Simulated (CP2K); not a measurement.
SnP:

```
Sn P
1.0
     3.93058    0.00000    0.00000
     1.96529    3.40398    0.00000
     1.96529    1.13466    3.20930
Sn P
1 1
Direct
  0.50000 0.50000 0.50000
  0.00000 0.00000 0.00000
```

The cell comes from a database or a generator and needn't be the stable form of this composition.

* Program: CP2K 2026.2
* Task: single point
* Functional: PBE
* Potentials or basis: POTENTIAL_UZH Sn GTH-PBE-q4, P GTH-PBE-q5; TZVP-MOLOPT-PBE-GTH basis
* Density cutoff: 6123 eV
* k mesh: 8 × 8 × 8
* Occupations: fermi-dirac, width 0.05 eV
* Spin: no spin polarisation

On this cell: pressure 2.9 GPa; largest force zero by symmetry; band gap on the k mesh none (metal or under the smearing width).

The same run follows on a disturbed copy (atoms moved at random, drawn with an rms of 0.05 Å):

```xyz
2
Lattice="3.9306 0.0000 0.0000 1.9653 3.4040 0.0000 1.9653 1.1347 3.2093" Properties=species:S:1:pos:R:3 pbc="T T T"
Sn    3.9178    2.2539    1.5905
P    -0.0057    0.0757    0.0190
```

Problem. What does the disturbed cell give?

Solution. The energy (extrapolated to zero smearing) moves by +4.2 meV/atom; pressure 3.2 GPa; largest force 0.180 eV/Å; band gap on the k mesh none (metal or under the smearing width).

Forces in eV/Å, atoms in the order of the input:
```
Sn   0.012  0.167  0.066
P   -0.012 -0.167 -0.066
```

Stress tensor (GPa, compression positive):
```
 2.81  0.03 -0.01
 0.03  3.63  0.51
-0.01  0.51  3.14
```

Caveats: the basis of atomic orbitals isn't converged, which shifts pressures, moduli and gaps.

Run times: of two timed runs behind this (PBE single point; inputs of 2 atoms), the shorter took 17 s of wall time and the longer 25 s, on one thread of Arm Neoverse V2. Launch command: `OMP_NUM_THREADS=1 cp2k.psmp -i snp_scf.inp -o snp_scf.out`. The hosts were shared with other jobs.
